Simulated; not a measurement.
# InTe: stress in a strained cell

Aim: deform InTe (equal xy, yz and zx engineering shear strains of -4 %) and compute stress, forces and field gradients with LAPW, PAW and all-electron datasets made for the crystal.

Method: DFT PBE, scalar-relativistic.

### Step 1. Starting point

It takes space group Pm-3m (No. 221, cubic). The conventional cell has a = 3.610 Å, b = 3.610 Å, c = 3.610 Å, α = 90.00°, β = 90.00°, γ = 90.00°. In (site symmetry m-3m) is surrounded by 8 Te at 3.13 Å. Te (site symmetry m-3m) is surrounded by 8 In at 3.13 Å.

As a file:

```
In Te
1.0
     3.61000    0.00000    0.00000
     0.00000    3.61000    0.00000
     0.00000    0.00000    3.61000
In Te
1 1
Direct
  0.00000 0.00000 0.00000
  0.50000 0.50000 0.50000
```

Atoms are numbered in the order of the input: In1, Te2.

### Step 2. After the deformation

Space group Pm-3m before, R-3m after.

### Step 3. Full-potential LAPW

input.yaml

```yaml
crystal:
  lattice:
    - [3.61, -0.0722, -0.0722]
    - [-0.0722, 3.61, -0.0722]
    - [-0.0722, -0.0722, 3.61]
  atoms:
    - { symbol: In, position: [0.0, 0.0, 0.0] }
    - { symbol: Te, position: [0.5, 0.5, 0.5] }
kpoints:
  mp_grid: { grid: [10, 10, 10] }
scf:
  occupations: { method: fermi_dirac, width: 0.03 }
hamiltonian:
  xc: pbe
  pseudopotentials: { kind: all_electron, lapw: { basis_error: 0.0005 } }
output:
  forces: true
  stress: true
  eigenvalues: true
```

Output, shortened:

```text
LAPW: plane waves up to 7.768 Å⁻¹, error target 5.0e-4 eV per atom; small_component_spin mean_spin; In in spheres of 1.516 Å, 21 of its electrons in bands, Dirac shells []; Te in spheres of 1.486 Å, 24 of its electrons in bands, Dirac shells []
[...]
Pseudopotentials: kind: all_electron
Pseudopotential: In, LAPW, valence charge 21, Koelling and Harmon's equation, gaussian nucleus
Pseudopotential: Te, LAPW, valence charge 24, Koelling and Harmon's equation, gaussian nucleus
Functional definition: PBE
[...]
Crystal: 2 atoms, lattice volume = 46.989 Å³
Basis set: ecut = 229.87995978354238 eV, 371 PW (Γ), exchange–correlation at level 2
Bands: 27, of which v1, the nominal top of the filled ones, is band 23 counted from 1 (22 counted from 0)
Symmetry: 12 space group operations
Space group: R-3m (ITA 166), of the structure as read, at distance tolerance 3.6e-5 Å
k-points: 116 of 1000
[...]
SCF iter   1: F=—  HF=-344930.153175 eV  |F-HF|=—  |Δ(HF+E_count)|=         —  Δρ=1.26e-2  dr2=1.49e-1  ethr=3.30e-4  ⟨swp⟩=2.9  Hψ=20369  notcnv=0
[...]
SCF iter   9: F=-344930.084370 eV  HF=-344930.084370 eV  |F-HF|=2.91e-9  |Δ(HF+E_count)|=   3.71e-8  Δρ=4.79e-6  dr2=1.32e-8  ethr=3.58e-10  ⟨swp⟩=3.0  Hψ=9451  notcnv=0
[...]
SCF converged after 9 iterations
Free energy (F): -344930.084370 eV
[...]
E sigma→0 (E₀):  -344930.082768 eV
Entropy (-TS):   -0.003205 eV (-1.602 meV/atom)
Fermi energy:    16.411930 eV
[...]
--- Forces (eV/Å), atoms counted from 1 ---
  atom   1  In    -0.00000000    -0.00000000    -0.00000000
  atom   2  Te     0.00000000     0.00000000    -0.00000000
[...]
--- Stress (GPa, compression-positive) ---
       14.333899       0.864609       0.864609
        0.864609      14.333899       0.864609
        0.864609       0.864609      14.333899
  P = ⅓ Tr σ = 14.3339 GPa (143.339 kbar)
--- Band table (eV; the first three rows and the last of 116) ---
  k-point 0: bands = ["-143.1578", "-99.0597", "-93.2165", "-93.1930", "-93.1930", "-57.5497", "-57.5497", "-57.5423", "-20.5608", "-20.5608", "-20.5608", "-20.5320", "-20.5320", "1.7112", "1.7112", "1.8599", "1.8978", "1.8978", "2.8057", "13.9887", "14.3065", "14.8865", "14.8865", [...]
[...]
```

It took 18 s on 1 thread, shared host.

In short: pressure 14.33 GPa; no gap.

### Step 4. PAW with frozen cores

input.yaml: that of step 3 with these lines changed.

```diff
@@ -14,3 +14,3 @@
   xc: pbe
-  pseudopotentials: { kind: all_electron, lapw: { basis_error: 0.0005 } }
+  pseudopotentials: { kind: paw }
 output:
@@ -19 +19,2 @@
   eigenvalues: true
+  efg: { contact_densities: true }
```

Output, shortened:

```text
In, Te: output.efg is read without spin–orbit coupling, which moves field gradients at and beside such atoms by some per cent and up to a factor of two; PAW files take it under magnetization.noncollinear and magnetization.spin_orbit
[...]
Pseudopotentials: kind: paw
Pseudopotential: In, paw, valence charge 13, recommended cutoff 420 eV (normal)
Pseudopotential: Te, paw, valence charge 16, recommended cutoff 420 eV (normal)
[... 1 set-up line as earlier in the session ...]
[...]
Crystal: 2 atoms, lattice volume = 46.989 Å³
Basis set: ecut = 420 eV, 901 PW (Γ), exchange–correlation on 50×50×50 points (8 copies of the dense FFT grid, shifted against one another)
Bands: 19, of which v1, the nominal top of the filled ones, is band 15 counted from 1 (14 counted from 0)
[... 2 set-up lines as earlier in the session ...]
k-points: 116 of 1000
[...]
  atom   1  In     0.00000000     0.00000000     0.00000000
  atom   2  Te     0.00000000    -0.00000000    -0.00000000
[...]
--- Stress (GPa, compression-positive) ---
       14.326002       0.865475       0.865475
        0.865475      14.326002       0.865475
        0.865475       0.865475      14.326002
  P = ⅓ Tr σ = 14.3260 GPa (143.260 kbar)
--- PAW observables at the nuclei: V_zz in 10²¹ V/m², potentials from the cell's mean, atoms counted from 1 ---
  atom   1  In V_zz =    -3.293734   η = 0.0000   by run symmetry: allowed
            electrostatic potential = -7943.336611 V   contact ρ = 1133076.505375 e/Å³
  atom   2  Te V_zz =    +7.481868   η = 0.0000   by run symmetry: allowed
            electrostatic potential = -8653.207182 V   contact ρ = 1468760.092609 e/Å³
--- Band table (eV; the first three rows and the last of 116) ---
  k-point 0: bands = ["-23.8352", "-23.8343", "-23.8343", "-23.8034", "-23.8034", "-1.5599", "-1.5599", "-1.4106", "-1.3733", "-1.3733", "-0.4720", "10.7111", "11.0284", "11.6093", "11.6093", "17.0085", "17.0085", "21.4610", "21.4610"]
[...]
```

Wall time 5 s (1 thread, shared host).

This run gives: pressure 14.33 GPa; no gap; Vzz In1 -3.29 (η = 0.00), Te2 7.48 (η = 0.00) (10²¹ V/m²).

### Step 5. All-electron PAW on datasets made for the crystal

input.yaml: that of step 4 with these lines changed.

```diff
@@ -14,3 +14,3 @@
   xc: pbe
-  pseudopotentials: { kind: paw }
+  pseudopotentials: { kind: all_electron, datasets: crystal }
 output:
```

Output, shortened:

```text
[...]
In, Te: output.efg is read without spin–orbit coupling, which moves field gradients at and beside such atoms by some per cent and up to a factor of two; PAW files take it under magnetization.noncollinear and magnetization.spin_orbit
[...]
[... 1 set-up line as earlier in the session ...]
Pseudopotential: In, paw, valence charge 13, recommended cutoff 260 eV (normal), Koelling and Harmon's equation, gaussian nucleus
Pseudopotential: Te, paw, valence charge 16, recommended cutoff 260 eV (normal), Koelling and Harmon's equation, gaussian nucleus
[... 1 set-up line as earlier in the session ...]
[...]
Crystal: 2 atoms, lattice volume = 46.989 Å³
Basis set: ecut = 260 eV, 455 PW (Γ), exchange–correlation on 40×40×40 points (8 copies of the dense FFT grid, shifted against one another)
Bands: 14, of which v1, the nominal top of the filled ones, is band 10 counted from 1 (9 counted from 0)
[...]
        0.864583       0.864583      14.333000
  P = ⅓ Tr σ = 14.3330 GPa (143.330 kbar)
  It holds what live shells' own plane waves past their cutoff add
--- PAW observables at the nuclei: V_zz in 10²¹ V/m², potentials from the cell's mean, atoms counted from 1 ---
  atom   1  In V_zz =    -3.305604   η = 0.0000   by run symmetry: allowed
            electrostatic potential = -7943.224850 V   contact ρ = 1133017.569210 e/Å³
  atom   2  Te V_zz =    +7.372941   η = 0.0000   by run symmetry: allowed
            electrostatic potential = -8653.150227 V   contact ρ = 1468601.349312 e/Å³
--- Band table (eV; the first three rows and the last of 116) ---
  k-point 0: bands = ["1.7113", "1.7113", "1.8599", "1.8979", "1.8979", "2.8056", "13.9887", "14.3066", "14.8864", "14.8864", "20.2845", "20.2845", "24.7406", "24.7406"]
[...]
  guard bands above this table: 0 of the run's 14 bands, where the rule asks 2: the bands that hold charge and the lowest empty level above them stay in the table. A level can be missing at the table's top as with no guard band: raise scf.n_extra_bands
```

Wall time 12 s (1 thread, shared host).

Read from it: pressure 14.33 GPa; Vzz In1 -3.31 (η = 0.00), Te2 7.37 (η = 0.00) (10²¹ V/m²).

### Step 6. Stress and forces compared

Stress (GPa, compression positive):

| method | xx | yy | zz | yz | xz | xy |
| --- | --- | --- | --- | --- | --- | --- |
| LAPW | 14.33 | 14.33 | 14.33 | 0.86 | 0.86 | 0.86 |
| PAW | 14.33 | 14.33 | 14.33 | 0.87 | 0.87 | 0.87 |
| crystal datasets | 14.33 | 14.33 | 14.33 | 0.86 | 0.86 | 0.86 |

```
          method  pressure (GPa)  Vzz In1 (10²¹ V/m²)  Vzz Te2 (10²¹ V/m²)  SCF cycles, all passes  time
            LAPW           14.33                    –                    –                       9  18 s
             PAW           14.33                -3.29                 7.48                       7   5 s
crystal datasets           14.33                -3.31                 7.37                       9  12 s
```

### Step 7. What came out

| quantity | value |
| --- | --- |
| pressure | LAPW 14.33, PAW 14.33, crystal datasets 14.33 GPa |
| largest shear or deviatoric stress (LAPW) | 0.86 GPa |

What this shows: The largest part of the stress beyond the pressure is 0.86 GPa in size; the atoms are carried along and not relaxed. No run of the undeformed cell stands beside it, so the pressure holds what the given cell had before the change. PAW: stress within 0.01 GPa of LAPW. Crystal datasets: stress within 0.01 GPa of LAPW. Spin-orbit coupling is left out, though the cell holds Te; in elements this heavy it can shift bands and gaps by tenths of an eV.
